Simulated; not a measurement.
# Ni3Sn: convergence and cost

This session on Ni3Sn sets out to see how the SCF method moves the results.

Computed with an electronic-structure code (DFT PBE, scalar-relativistic, plane waves, PAW, unless a step's input says otherwise).

4 further runs of the same task are left out: 2 for a broken database entry, 1 that didn't finish, 1 set aside as unsound or not needed.

**1. Starting point**

The structure is cubic, space group Fm-3m (No. 225). Conventional cell: a = 5.980 Å, b = 5.980 Å, c = 5.980 Å, α = 90.00°, β = 90.00°, γ = 90.00°. Ni (site symmetry m-3m) has 8 Ni at 2.59 Å as nearest neighbours. Ni (site symmetry -43m) is surrounded by 4 Ni at 2.59 Å and 4 Sn at 2.59 Å. Sn (site symmetry m-3m) has 8 Ni at 2.59 Å as nearest neighbours.

As a file:

```
Ni Sn
1.0
     0.00000    2.99000    2.99000
     2.99000    0.00000    2.99000
     2.99000    2.99000    0.00000
Ni Sn
3 1
Direct
  0.50000 0.50000 0.50000
  0.25000 0.25000 0.25000
  0.75000 0.75000 0.75000
  0.00000 0.00000 0.00000
```

The structure comes from the Crystallography Open Database; it is used as listed.

**2. The base run, which the others are set against**

input.yaml

```yaml
crystal:
  lattice:
    - [0.0, 2.99, 2.99]
    - [2.99, 0.0, 2.99]
    - [2.99, 2.99, 0.0]
  atoms:
    - { symbol: Ni, position: [0.5, 0.5, 0.5] }
    - { symbol: Ni, position: [0.25, 0.25, 0.25] }
    - { symbol: Ni, position: [0.75, 0.75, 0.75] }
    - { symbol: Sn, position: [0.0, 0.0, 0.0] }
basis:
  ecutwfc: 420
kpoints:
  mp_grid: { grid: [12, 12, 12] }
hamiltonian:
  xc: pbe
scf:
  occupations: { method: gaussian, width: 0.1 }
output:
  forces: true
  stress: true
  eigenvalues: true
  populations: true
  write_density: true
  write_potential: true
  elf: true
  volumetric_format: npy
```

It was run beforehand and gave: -5885.9633 eV/atom at zero smearing, pressure -3.26 GPa, largest force 0.000 eV/Å, no gap on the mesh, in 7 SCF cycles and 11 s.

**3. SCF method: broyden**

input.yaml, as its differences from that of step 2:

```diff
@@ -18,2 +18,6 @@
   occupations: { method: gaussian, width: 0.1 }
+  mixing: { algorithm: broyden }
+  max_iter: 120
+  lower_state_search: "off"
+  initial_density: { chi_scale: 0, normalization: atom }
 output:
@@ -22,6 +26 @@
   eigenvalues: true
-  populations: true
-  write_density: true
-  write_potential: true
-  elf: true
-  volumetric_format: npy
```

Run with:

```console
$ dft run input.yaml --threads 1 --pin off --max-ram 2560MiB --backend cpu --events-out ev --progress --plain --runs-dir out
```

Standard output (excerpt; [...] marks lines left out):

```text
Warning: RAYON_NUM_THREADS=1 ignored (pool sized by the plan → 1); use --threads N
[...]
Pseudopotentials: kind: paw
Pseudopotential: Ni, paw, valence charge 18, recommended cutoff 420 eV (normal), Ni.paw
Pseudopotential: Sn, paw, valence charge 14, recommended cutoff 420 eV (normal), Sn.paw
Functional definition: PBE
[...]
Crystal: 4 atoms, lattice volume = 53.462 Å³
Basis set: ecut = 420 eV, 1037 PW (Γ), exchange–correlation on 60×60×60 points (8 copies of the dense FFT grid, shifted against one another)
Bands: 41, of which v1, the nominal top of the filled ones, is band 34 counted from 1 (33 counted from 0)
Symmetry: 48 space group operations
Space group: Fm-3m (ITA 225), of the structure as read, at distance tolerance 3.8e-5 Å
k-points: 72 of 1728
[...]
SCF iter   1: F=—  HF=-23545.552374 eV  |F-HF|=—  |Δ(HF+E_count)|=         —  Δρ=1.58e-1  dr2=1.07e1  ethr=3.10e-3  ⟨swp⟩=5.7  Hψ=9817  notcnv=0  defer=18
[...]
SCF iter  13: F=-23543.859758 eV  HF=-23543.859758 eV  |F-HF|=5.81e-9  |Δ(HF+E_count)|=   1.88e-7  Δρ=3.79e-6  dr2=6.57e-9  ethr=1.47e-10  ⟨swp⟩=9.9  Hψ=15886  notcnv=0
[...]
SCF converged after 13 iterations
Stability not checked: this state was not tested for a lower state beside it, because the mixer in use, unlike msr1, does not test its closes by its own steps (another_mixer; see scf.mixing.algorithm and scf.lower_state_search)
Free energy (F): -23543.859758 eV
[...]
E sigma→0 (E₀):  -23543.853255 eV
Entropy (-TS):   -0.013006 eV (-3.251 meV/atom)
Fermi energy:    16.785293 eV
[...]
--- Forces (eV/Å), atoms counted from 1 ---
  atom   1  Ni     0.00000000    -0.00000000    -0.00000000
  atom   2  Ni     0.00000000     0.00000000    -0.00000000
  atom   3  Ni     0.00000000    -0.00000000     0.00000000
  atom   4  Sn    -0.00000000     0.00000000     0.00000000
[...]
--- Stress (GPa, compression-positive) ---
       -3.257579       0.000000       0.000000
        0.000000      -3.257579       0.000000
        0.000000       0.000000      -3.257579
  P = ⅓ Tr σ = -3.2576 GPa (-32.576 kbar)
--- Band table (eV; the first three rows and the last of 72) ---
[...]
```

It took 11 s on 1 thread of Arm Neoverse V1, shared host; peak memory 0.39 GiB.

This run gives -5885.9633 eV/atom at zero smearing, pressure -3.26 GPa and no gap on the mesh.

**4. SCF method set to msr1**

input.yaml, as its differences from that of step 3:

```diff
@@ -18,3 +18,3 @@
   occupations: { method: gaussian, width: 0.1 }
-  mixing: { algorithm: broyden }
+  mixing: { algorithm: msr1 }
   max_iter: 120
```

Run with:

```console
$ dft run input.yaml --threads 1 --pin off --max-ram 2560MiB --backend cpu --events-out ev --progress --plain --runs-dir out
```

Standard output (excerpt; [...] marks lines left out):

```text
Warning: RAYON_NUM_THREADS=1 ignored (pool sized by the plan → 1); use --threads N
[...]
[... 4 set-up lines as earlier in the session ...]
[...]
Crystal: 4 atoms, lattice volume = 53.462 Å³
Basis set: ecut = 420 eV, 1037 PW (Γ), exchange–correlation on 60×60×60 points (8 copies of the dense FFT grid, shifted against one another)
Bands: 41, of which v1, the nominal top of the filled ones, is band 34 counted from 1 (33 counted from 0)
[... 2 set-up lines as earlier in the session ...]
k-points: 72 of 1728
[...]
SCF iter   1: F=—  HF=-23545.552372 eV  |F-HF|=—  |Δ(HF+E_count)|=         —  Δρ=1.58e-1  dr2=1.07e1  ethr=3.10e-3  ⟨swp⟩=5.7  Hψ=9817  notcnv=0  defer=18
[...]
SCF iter  12: F=-23543.859758 eV  HF=-23543.859758 eV  |F-HF|=6.39e-8  |Δ(HF+E_count)|=   8.83e-9  Δρ=1.21e-5  dr2=6.38e-8  ethr=1.47e-10  ⟨swp⟩=9.9  Hψ=13137  notcnv=0
[...]
SCF converged after 12 iterations
Free energy (F): -23543.859758 eV
[...]
E sigma→0 (E₀):  -23543.853255 eV
Entropy (-TS):   -0.013006 eV (-3.251 meV/atom)
Fermi energy:    16.785296 eV
[...]
--- Forces (eV/Å), atoms counted from 1 ---
  atom   1  Ni     0.00000000    -0.00000000    -0.00000000
  atom   2  Ni     0.00000000    -0.00000000    -0.00000000
  atom   3  Ni     0.00000000    -0.00000000     0.00000000
  atom   4  Sn    -0.00000000     0.00000000    -0.00000000
[...]
--- Stress (GPa, compression-positive) ---
       -3.257607       0.000000       0.000000
        0.000000      -3.257607      -0.000000
       -0.000000       0.000000      -3.257607
  P = ⅓ Tr σ = -3.2576 GPa (-32.576 kbar)
--- Band table (eV; the first three rows and the last of 72) ---
[...]
```

Run time: 10 s. Hardware: 1 thread of Arm Neoverse V1, shared host; peak memory 0.39 GiB.

This run gives -5885.9633 eV/atom at zero smearing, pressure -3.26 GPa and no gap on the mesh.

**5. SCF method: direct-min**

input.yaml, as its differences from that of step 4:

```diff
@@ -18,6 +18,3 @@
   occupations: { method: gaussian, width: 0.1 }
-  mixing: { algorithm: msr1 }
-  max_iter: 120
-  lower_state_search: "off"
-  initial_density: { chi_scale: 0, normalization: atom }
+  algorithm: direct_min
 output:
```

Run with:

```console
$ dft run input.yaml --threads 1 --pin off --max-ram 2560MiB --backend cpu --events-out ev --progress --plain --runs-dir out
```

Standard output (excerpt; [...] marks lines left out):

```text
Warning: RAYON_NUM_THREADS=1 ignored (pool sized by the plan → 1); use --threads N
[...]
[... 4 set-up lines as earlier in the session ...]
[...]
Crystal: 4 atoms, lattice volume = 53.462 Å³
Basis set: ecut = 420 eV, 1037 PW (Γ), exchange–correlation on 60×60×60 points (8 copies of the dense FFT grid, shifted against one another)
Bands: 41, of which v1, the nominal top of the filled ones, is band 34 counted from 1 (33 counted from 0)
[... 2 set-up lines as earlier in the session ...]
k-points: 72 of 1728
[...]
SCF iter   1: F=—  HF=-23543.859543 eV  |F-HF|=—  |Δ(HF+E_count)|=         —  Δρ=4.61e-3  dr2=9.20e-3  ethr=1.77e-3  ⟨swp⟩=6.3  Hψ=12893  notcnv=0
[...]
SCF converged after 5 iterations
Stability not checked: this state was not tested for a lower state beside it, because a direct minimisation reached the state, and no test of it is asked (direct_minimisation; see scf.lower_state_search)
Free energy (F): -23543.859758 eV
[...]
E sigma→0 (E₀):  -23543.853255 eV
Entropy (-TS):   -0.013006 eV (-3.251 meV/atom)
Fermi energy:    16.785288 eV
[...]
--- Forces (eV/Å), atoms counted from 1 ---
  atom   1  Ni     0.00000000    -0.00000000    -0.00000000
  atom   2  Ni    -0.00000000    -0.00000000     0.00000000
  atom   3  Ni     0.00000000     0.00000000     0.00000000
  atom   4  Sn    -0.00000000     0.00000000     0.00000000
[...]
--- Stress (GPa, compression-positive) ---
       -3.257523       0.000000       0.000000
        0.000000      -3.257523      -0.000000
       -0.000000       0.000000      -3.257523
  P = ⅓ Tr σ = -3.2575 GPa (-32.575 kbar)
--- Band table (eV; the first three rows and the last of 72) ---
[...]
```

It took 31 s on 1 thread of Arm Neoverse V1, shared host; peak memory 0.71 GiB.

Result: -5885.9633 eV/atom at zero smearing, pressure -3.26 GPa and no gap on the mesh.

**6. SCF method: davidson**

input.yaml, as its differences from that of step 5:

```diff
@@ -18,3 +18,3 @@
   occupations: { method: gaussian, width: 0.1 }
-  algorithm: direct_min
+  eigensolver: { kind: davidson }
 output:
```

Run with:

```console
$ dft run input.yaml --threads 1 --pin off --max-ram 2560MiB --backend cpu --events-out ev --progress --plain --runs-dir out
```

Standard output (excerpt; [...] marks lines left out):

```text
Warning: RAYON_NUM_THREADS=1 ignored (pool sized by the plan → 1); use --threads N
[...]
[... 4 set-up lines as earlier in the session ...]
[...]
Crystal: 4 atoms, lattice volume = 53.462 Å³
Basis set: ecut = 420 eV, 1037 PW (Γ), exchange–correlation on 60×60×60 points (8 copies of the dense FFT grid, shifted against one another)
Bands: 41, of which v1, the nominal top of the filled ones, is band 34 counted from 1 (33 counted from 0)
[... 2 set-up lines as earlier in the session ...]
k-points: 72 of 1728
[...]
SCF iter   1: F=—  HF=-23543.859542 eV  |F-HF|=—  |Δ(HF+E_count)|=         —  Δρ=4.61e-3  dr2=9.20e-3  ethr=1.77e-3  ⟨swp⟩=6.3  Hψ=12893  notcnv=0
[...]
SCF iter   7: F=-23543.859758 eV  HF=-23543.859758 eV  |F-HF|=2.83e-8  |Δ(HF+E_count)|=   3.51e-9  Δρ=6.44e-6  dr2=2.46e-8  ethr=2.89e-10  ⟨swp⟩=3.1  Hψ=5726  notcnv=0
[...]
SCF converged after 7 iterations
Free energy (F): -23543.859758 eV
[...]
E sigma→0 (E₀):  -23543.853255 eV
Entropy (-TS):   -0.013006 eV (-3.251 meV/atom)
Fermi energy:    16.785256 eV
[...]
--- Forces (eV/Å), atoms counted from 1 ---
  atom   1  Ni     0.00000000    -0.00000000    -0.00000000
  atom   2  Ni     0.00000000     0.00000000    -0.00000000
  atom   3  Ni    -0.00000000     0.00000000     0.00000000
  atom   4  Sn    -0.00000000     0.00000000    -0.00000000
[...]
--- Stress (GPa, compression-positive) ---
       -3.257359      -0.000000      -0.000000
       -0.000000      -3.257359      -0.000000
        0.000000      -0.000000      -3.257359
  P = ⅓ Tr σ = -3.2574 GPa (-32.574 kbar)
--- Band table (eV; the first three rows and the last of 72) ---
[...]
```

It took 12 s on 1 thread of Arm Neoverse V1, shared host; peak memory 0.38 GiB.

Read-out: -5885.9633 eV/atom at zero smearing, pressure -3.26 GPa and no gap on the mesh.

**7. Summary: the SCF method**

Broyden and MSR1 are mixers and start from plain atomic densities here; direct minimisation and the Davidson eigensolver start from the program's default start, so the two pairs are not like for like.

```tsv
SCF method	converged	SCF cycles	energy above the lowest (meV/atom)	CPU time
broyden	yes	13	0.00	11 s
msr1	yes	12	0.00	10 s
direct-min	yes	5	0.00	31 s
davidson	yes	7	0.00	12 s
```

CPU times come from a shared host, so they are rough.

Residual dr2 (eV) at cycles 1, 3, 5 and 9:

```tsv
SCF method	1	3	5	9
broyden	1.1e+01	1.3e+00	2.3e-01	1.2e-04
msr1	1.1e+01	9.1e-01	1.0e-01	3.5e-06
direct-min	9.2e-03	5.4e-05	8.9e-09	done
davidson	9.2e-03	1.1e-04	9.5e-07	done
```

**8. Summary of results**

| quantity | value |
| --- | --- |
| fewest cycles, SCF method | 5 with direct-min |

For the SCF method, the fewest cycles, 5, come with direct-min; the most, 13, with broyden. Cycles differ in cost: the least time, 10 s, goes to msr1, and the two pairs had different starts. The converged energies agree, as they must where the state is the same. Spin polarisation is off in the runs that give these values; a magnetic solution could lie lower.
